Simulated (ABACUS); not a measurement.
**BW: single point with PBE**

BW:

```
CELL_PARAMETERS angstrom
1.58091 -4.24112 0.00000
1.58091 4.24112 0.00000
0.00000 0.00000 3.09513
ATOMIC_POSITIONS crystal
W 0.14461 0.85539 0.25000
W 0.85539 0.14461 0.75000
B 0.43898 0.56102 0.25000
B 0.56102 0.43898 0.75000
```

The cell comes from a database or a generator and needn't be the stable form of this composition.

| Item | Value |
| --- | --- |
| Program | ABACUS 3.10.1 |
| Task | single point |
| Functional | PBE |
| Potentials or basis | PseudoDojo NC SR 0.4.1 PBE standard |
| Cutoff | 1034 eV |
| Density cutoff | 4136 eV |
| Basis | plane waves |
| k mesh | 9 × 9 × 9 |
| Occupations | fermi-dirac, width 0.05 eV |
| Spin | no spin polarisation |
| Radial cutoff of the potentials (pseudo_rcut) | 10 bohr |
| SCF threshold on the density | 1e-08 |
| Max SCF steps | 100 |
| Eigensolver | dav |
| Mixing | broyden |
| Mixing share | 0.7 |
| Symmetry key | 1 |
| Bands | 21 |

```
Pressure               : 3.9 GPa
Largest force          : 0.037 eV/Å
Band gap on the k mesh : none (metal or under the smearing width)
```

Forces on the atoms (eV/Å):
```
W    0.000 -0.037  0.000
W    0.000  0.037  0.000
B    0.000 -0.002  0.000
B    0.000  0.002  0.000
```

Stress tensor (GPa, compression positive):
```
4.27 0.00 0.00
0.00 4.11 0.00
0.00 0.00 3.41
```

Levels at points of the mesh, in eV from the Fermi level:
```csv
k point,band 15,band 16,band 17,band 18,band 19,band 20
"(0.00, 0.00, 0.00)",-2.84,-1.33,-0.77,-0.03,1.14,1.15
```

Run time: 50 s on 4 MPI ranks on Intel(R) Xeon(R) Platinum 8259CL CPU @ 2.50GHz (Skylake/Cascade Lake) (shared host), peak memory 0.52 GiB a rank.

Caveat: there are fewer bands than atomic start orbitals, so a level may be missed at k points of high symmetry. Spin-orbit coupling is left out, which matters for the levels of W.
